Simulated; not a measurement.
# Stress against strain in NbRu

```
CELL_PARAMETERS angstrom
3.00000 0.00000 0.00000
0.00000 3.00000 0.00000
0.00000 0.00000 3.38000
ATOMIC_POSITIONS crystal
Nb 0.00000 0.00000 0.00000
Ru 0.50000 0.50000 0.50000
```

Atom numbers follow the list: Nb1, Ru2.

The cell is COD entry 1538200, as deposited and not checked against the literature; nothing was relaxed.

Spin polarisation is left out, and whether a magnetic state lies lower isn't shown here.

Level of theory: DFT, PBEsol, all-electron LAPW, scalar-relativistic.

Settings: a Γ-centred 11×11×10 k mesh, Fermi–Dirac smearing of 0.05 eV, basis error target 0.5 meV/atom, no spin polarisation.

The strain is applied along the Cartesian axes of the cell as listed (the other components stay zero). Fractional coordinates are held (clamped ions).

σ is the change of stress from the unstrained cell, whose pressure is 4.59 GPa (positive in compression); in σ tension is positive, so slopes are stress–strain coefficients at that pressure. In a metal the k mesh adds noise.

Only quantities that a quadratic follows smoothly over the whole series are listed; rougher ones are left out.

```csv
εzz,σzz (GPa),σxx (GPa)
-0.0200,-6.10,-5.58
0.0000,0.00,0.00
0.0100,2.95,2.49
0.0200,6.13,4.69
```

Fit the series and read off the stiffness at zero strain.

Least-squares fits y = p0 + p1 x + p2 x² to the rows give σzz (GPa): p1 = 305, p2 = 140; σxx (GPa): p1 = 257, p2 = -1100. So C33 = 305 GPa and C13 = 257 GPa, for these axes.

One run, at εzz = -0.0100, is withheld. Predict its row.

The fits give -3.08, -2.67; the run gave -2.96, -2.70.

Timing: 5 timed runs behind this (inputs of 2 atoms) took 34 to 48 s of wall time each (median 44 s), on one thread of Arm Neoverse V2 or Intel Xeon 6975P-C (Granite Rapids). Launch command: `dft run input.yaml --threads 1 --pin off --max-ram 3072MiB --backend cpu --events-out ev --progress --plain --runs-dir out`. The hosts were shared with other jobs. The program was a development build.
